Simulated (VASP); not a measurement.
YZn: electric field gradients with PBEsol

The system is YZn.

```
CELL_PARAMETERS angstrom
3.49319 0.00000 0.00000
0.00000 3.49319 0.00000
0.00000 0.00000 3.70486
ATOMIC_POSITIONS crystal
Y 0.00000 0.00000 0.00000
Zn 0.50000 0.50000 0.50000
```

The cell comes from a database or a generator and needn't be the stable form of this composition.

The cell isn't the ideal one: z stretched by +4 % at fixed volume, crystal datasets.

```
Program                : VASP 6.6.1
Task                   : electric field gradients
Functional             : PBEsol
Potentials or basis    : VASP PAW PBE potentials, release 64 (Y_sv, Zn)
Cutoff                 : 520 eV
k mesh                 : 10 × 10 × 10
Occupations            : fermi-dirac, width 0.05 eV
Spin                   : no spin polarisation
Dipole correction      : no
Further INCAR settings : ALGO = Fast; EDIFF = 1e-08; NBANDS = 18
```

```json
{
  "Pressure": "-2.2 GPa",
  "Band gap on the k mesh": "none (metal or under the smearing width)"
}
```

Stress tensor (GPa, compression positive):
```
-1.51  0.00  0.00
 0.00 -1.51  0.00
 0.00  0.00 -3.60
```

Levels at points of the mesh, in eV from the Fermi level:
```csv
k point,band 9,band 10,band 11,band 12,band 13,band 14
"(0.00, 0.00, 0.00)",-6.87,-6.85,-0.07,-0.06,3.95,4.20
"(0.50, 0.00, 0.00)",-6.85,-3.93,-3.33,0.47,0.90,1.69
"(0.50, 0.50, 0.00)",-6.71,-3.76,-0.01,-0.01,0.43,2.49
"(0.00, 0.00, 0.50)",-6.83,-4.35,-3.52,0.24,1.71,1.71
"(0.50, 0.00, 0.50)",-6.74,-4.04,-0.34,-0.11,0.03,2.84
"(0.50, 0.50, 0.50)",-6.71,-1.97,-1.84,-1.84,-0.44,5.13
```

Electric field gradients, principal values (V/Å²):
```
atom    Vxx    Vyy      Vzz
 1 Y  6.862  6.862  -13.724
2 Zn  3.725  3.725   -7.449
```

Wall time 100 s on 1 thread of Intel(R) Xeon(R) 6975P-C (Granite Rapids), with other jobs on the host, peak memory 0.26 GiB.

Caveat: the PAW data sets were made with another functional, which shifts forces and pressure a little.
